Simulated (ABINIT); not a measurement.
# SiRu (P2_13) in ABINIT: further runs, part 2 of 2

ABINIT 10.8.3 (patched build).

## Step 3: Band structure, LDA

File run.abi:

```
ndtset 2

pp_dirpath "./"
pseudos "Ru.LDA_PW-JTH.xml, Si.LDA_PW-JTH.xml"

acell 4.70859538 4.70859538 4.70859538 Angstrom
rprim
     1.0000000000     0.0000000000     0.0000000000
     0.0000000000     1.0000000000     0.0000000000
     0.0000000000     0.0000000000     1.0000000000
ntypat 2
znucl 44 14
natom 8
typat 1 1 1 1 2 2 2 2
xred
     0.1294055100     0.1294055100     0.1294055100
     0.3705944900     0.8705944900     0.6294055100
     0.6294055100     0.3705944900     0.8705944900
     0.8705944900     0.6294055100     0.3705944900
     0.8375777300     0.8375777300     0.8375777300
     0.6624222700     0.1624222700     0.3375777300
     0.3375777300     0.6624222700     0.1624222700
     0.1624222700     0.3375777300     0.6624222700

ecut 15.0
pawecutdg 30.0

ixc 7

occopt 3
tsmear 0.05 eV

nstep 100

iomode 3
prtwf 0
prteig 0
prtebands 0
prtden1 1
prtvha1 1
prtvclmb1 1
prtpot1 1

kptopt1 1
ngkpt1 6 6 6
nshiftk1 1
shiftk1 0.0 0.0 0.0
nband1 48
tolvrs1 1.0e-9

iscf2 -2
getden2 1
nband2 54
nbdbuf2 4
tolwfr2 1.0e-11
kptopt2 -5
ndivsm2 5
prteig2 1
kptbounds2
     0.0000000000     0.0000000000     0.0000000000
     0.0000000000     0.5000000000     0.0000000000
     0.5000000000     0.5000000000     0.0000000000
     0.0000000000     0.0000000000     0.0000000000
     0.5000000000     0.5000000000     0.5000000000
     0.0000000000     0.5000000000     0.0000000000
```

Potentials or basis: JTH PAW LDA v2.0.

Run with:

```console
abinit run.abi > log 2>&1
```

run.abo:

```text
.Version 10.8.3 of ABINIT
 DATASET    1 : space group P2_1 3 (#198); Bravais cP (primitive cubic)
================================================================================
 Values of the parameters that define the memory need for DATASET  1.
     intxc =       0    ionmov =       0      iscf =      17    lmnmax =      18
     lnmax =       6     mgfft =      32  mpssoang =       3    mqgrid =    3001
     natom =       8  nloc_mem =       2    nspden =       1   nspinor =       1
    nsppol =       1      nsym =      12    n1xccc =       1    ntypat =       2
    occopt =       3   xclevel =       1
       mpw =        1980          nfft =       32768          nkpt =          24
 PAW method is used; the additional fine FFT grid is defined by:
   mgfftf=        45    nfftf =     91125
================================================================================
================================================================================

 DATASET    2 : space group P2_1 3 (#198); Bravais cP (primitive cubic)
[... 1343 lines left out ...]
                       6.2672738911E-04 -6.2672738911E-04  6.2672738911E-04
           strten1     2.2744400806E-04  2.2744400806E-04  2.2744400806E-04
                       0.0000000000E+00  0.0000000000E+00  0.0000000000E+00
           xangst      6.0931818653E-01  6.0931818653E-01  6.0931818653E-01
                       1.7449795035E+00  4.0992771935E+00  2.9636158765E+00
                       2.9636158765E+00  1.7449795035E+00  4.0992771935E+00
                       4.0992771935E+00  2.9636158765E+00  1.7449795035E+00
                       3.9438146299E+00  3.9438146299E+00  3.9438146299E+00
                       3.1190784401E+00  7.6478075013E-01  1.5895169399E+00
                       1.5895169399E+00  3.1190784401E+00  7.6478075013E-01
                       7.6478075013E-01  1.5895169399E+00  3.1190784401E+00
             xred      1.2940551000E-01  1.2940551000E-01  1.2940551000E-01
                       3.7059449000E-01  8.7059449000E-01  6.2940551000E-01
                       6.2940551000E-01  3.7059449000E-01  8.7059449000E-01
                       8.7059449000E-01  6.2940551000E-01  3.7059449000E-01
                       8.3757773000E-01  8.3757773000E-01  8.3757773000E-01
                       6.6242227000E-01  1.6242227000E-01  3.3757773000E-01
                       3.3757773000E-01  6.6242227000E-01  1.6242227000E-01
                       1.6242227000E-01  3.3757773000E-01  6.6242227000E-01
 Calculation completed.
```

It took 7.3 min on 1 thread of Arm Neoverse V2, shared host; peak memory 0.15 GiB.

Results:

```
Free energy                                           : -10885.1903 eV
Pressure                                              : -6.7 GPa
Largest force                                         : 0.081 eV/Å
Band gap on the k mesh                                : 0.24 eV, indirect (least direct gap 0.31 eV)
Band gap along the path                               : 0.21 eV, indirect (least direct gap 0.36 eV)
Valence electrons inside the program's atomic spheres : Ru 13.84, 13.85; Si 1.57
```

Forces on the atoms (eV/Å):
```
Ru  -0.047 -0.047 -0.047
Ru   0.047  0.047 -0.047
Ru  -0.047  0.047  0.047
Ru   0.047 -0.047  0.047
Si  -0.032 -0.032 -0.032
Si   0.032  0.032 -0.032
Si  -0.032  0.032  0.032
Si   0.032 -0.032  0.032
```

Levels at the corners of the path, in eV from the valence-band top:
```
point  band 38  band 39  band 40  band 41  band 42  band 43
    Γ    -0.48    -0.30    -0.30     1.01     1.01     1.01
    X    -0.90    -0.14    -0.14     0.28     0.28     2.27
    M    -1.68    -0.85    -0.85     1.04     1.04     1.48
    Γ    -0.48    -0.30    -0.30     1.01     1.01     1.01
    R    -1.07    -1.07    -1.07     0.67     0.67     0.67
    X    -0.90    -0.14    -0.14     0.28     0.28     2.27
```

## Step 4: Band structure, PBEsol

Changes to run.abi since step 3:

```diff
@@ -3,3 +3,3 @@
 pp_dirpath "./"
-pseudos "Ru.LDA_PW-JTH.xml, Si.LDA_PW-JTH.xml"
+pseudos "Ru.GGA_PBE-JTH.xml, Si.GGA_PBE-JTH.xml"
 
@@ -26,4 +26,5 @@
 pawecutdg 30.0
+pawxcdev 0
 
-ixc 7
+ixc -116133
```

Potentials or basis: JTH PAW PBE v2.0.

Run with:

```console
abinit run.abi > log 2>&1
```

Run time: 10 min. Hardware: 1 thread of Arm Neoverse V2, shared host; peak memory 0.2 GiB.

The run converged. Its results:

```yaml
Free_energy: -10853.7553 eV
Pressure: -2.1 GPa
Largest_force: 0.071 eV/Å
Band_gap_on_the_k_mesh: 0.25 eV, indirect (least direct gap 0.32 eV)
Band_gap_along_the_path: 0.23 eV, indirect (least direct gap 0.37 eV)
Valence_electrons_inside_the_program's_atomic_spheres: Ru 13.84; Si 1.55
```

Forces on the atoms (eV/Å):
```
Ru   0.041  0.041  0.041
Ru  -0.041 -0.041  0.041
Ru   0.041 -0.041 -0.041
Ru  -0.041  0.041 -0.041
Si   0.020  0.020  0.020
Si  -0.020 -0.020  0.020
Si   0.020 -0.020 -0.020
Si  -0.020  0.020 -0.020
```

Levels at the corners of the path, in eV from the valence-band top:
```
point  band 36  band 37  band 38  band 39  band 40  band 41  band 42  band 43  band 44  band 45
    Γ    -0.48    -0.48    -0.48    -0.30    -0.30     1.02     1.02     1.02     3.16     3.16
    X    -2.09    -0.90    -0.90    -0.14    -0.14     0.29     0.29     2.28     2.28     2.80
    M    -2.13    -1.68    -1.68    -0.85    -0.85     1.04     1.04     1.50     1.50     3.30
    Γ    -0.48    -0.48    -0.48    -0.30    -0.30     1.02     1.02     1.02     3.16     3.16
    R    -1.48    -1.07    -1.07    -1.07    -1.07     0.69     0.69     0.69     0.69     4.26
    X    -2.09    -0.90    -0.90    -0.14    -0.14     0.29     0.29     2.28     2.28     2.80
```

Caveat: the PAW data sets were made with another functional, which shifts forces and pressure a little.

## Step 5: Band structure, r2SCAN

Changes to run.abi since step 4:

```diff
@@ -24,7 +24,8 @@
 
-ecut 15.0
-pawecutdg 30.0
+ecut 18.0
+pawecutdg 36.0
+
+ixc -497498
+usekden 1
 pawxcdev 0
-
-ixc -116133
 
@@ -40,2 +41,3 @@
 prtden1 1
+prtkden1 1
 prtvha1 1
@@ -45,3 +47,3 @@
 kptopt1 1
-ngkpt1 6 6 6
+ngkpt1 5 5 5
 nshiftk1 1
@@ -49,3 +51,3 @@
 nband1 48
-tolvrs1 1.0e-9
+tolvrs1 1.0e-7
 
@@ -53,2 +55,3 @@
 getden2 1
+getkden2 1
 nband2 54
```

Run with:

```console
abinit run.abi > log 2>&1
```

Run time: 37 min. Hardware: 1 thread of Arm Neoverse V2, shared host; peak memory 0.25 GiB.

The run converged. Its results:

```
Free energy                                           : -8986.1308 eV
Pressure                                              : 0.1 GPa
Largest force                                         : 0.004 eV/Å
Band gap on the k mesh                                : 0.32 eV, indirect (least direct gap 0.45 eV)
Band gap along the path                               : 0.30 eV, indirect (least direct gap 0.44 eV)
Valence electrons inside the program's atomic spheres : Ru 13.87; Si 1.53
```

Forces on the atoms (eV/Å):
```
Ru   0.002  0.002  0.002
Ru  -0.002 -0.002  0.002
Ru   0.002 -0.002 -0.002
Ru  -0.002  0.002 -0.002
Si   0.000  0.000  0.000
Si   0.000  0.000  0.000
Si   0.000  0.000  0.000
Si   0.000  0.000  0.000
```

Levels at the corners of the path, in eV from the valence-band top:
| point | band 38 | band 39 | band 40 | band 41 | band 42 | band 43 |
| --- | --- | --- | --- | --- | --- | --- |
| Γ | -0.55 | -0.38 | -0.38 | 1.14 | 1.14 | 1.14 |
| X | -1.00 | -0.16 | -0.16 | 0.36 | 0.36 | 2.48 |
| M | -1.75 | -0.93 | -0.93 | 1.13 | 1.13 | 1.67 |
| Γ | -0.55 | -0.38 | -0.38 | 1.14 | 1.14 | 1.14 |
| R | -1.17 | -1.17 | -1.17 | 0.80 | 0.80 | 0.80 |
| X | -1.00 | -0.16 | -0.16 | 0.36 | 0.36 | 2.48 |

Caveat: totals of a meta-GGA on PAW files have another zero than those of a GGA; the PAW data sets were made with another functional, which shifts forces and pressure a little. r2SCAN opens gaps a little over a GGA but as a rule still falls short of measured ones.

## Step 6: Overview

```tsv
level	potentials or basis	k mesh	cutoff (eV)	fine-grid cutoff	gap on the mesh (eV)	pressure (GPa)	largest force (eV/Å)
PBE	JTH PAW PBE v2.0	6 × 6 × 6	408	816.342 eV	0.26	4.4	0.11
LDA	JTH PAW LDA v2.0	6 × 6 × 6	408	816.342 eV	0.24	-6.7	0.08
PBEsol	JTH PAW PBE v2.0	6 × 6 × 6	408	816.342 eV	0.25	-2.1	0.07
r2SCAN	JTH PAW PBE v2.0	5 × 5 × 5	490	979.61 eV	0.32	0.1	-
```

Alike in all rows: task band structure; no spin polarisation; cell as given; smearing fermi-dirac 0.05 eV.

Caveats: the PAW data sets were made with another functional, which shifts forces and pressure a little (some runs); totals of a meta-GGA on PAW files have another zero than those of a GGA (some runs).

Total energies depend on the potentials used, so only differences within one code and one set of settings carry meaning.
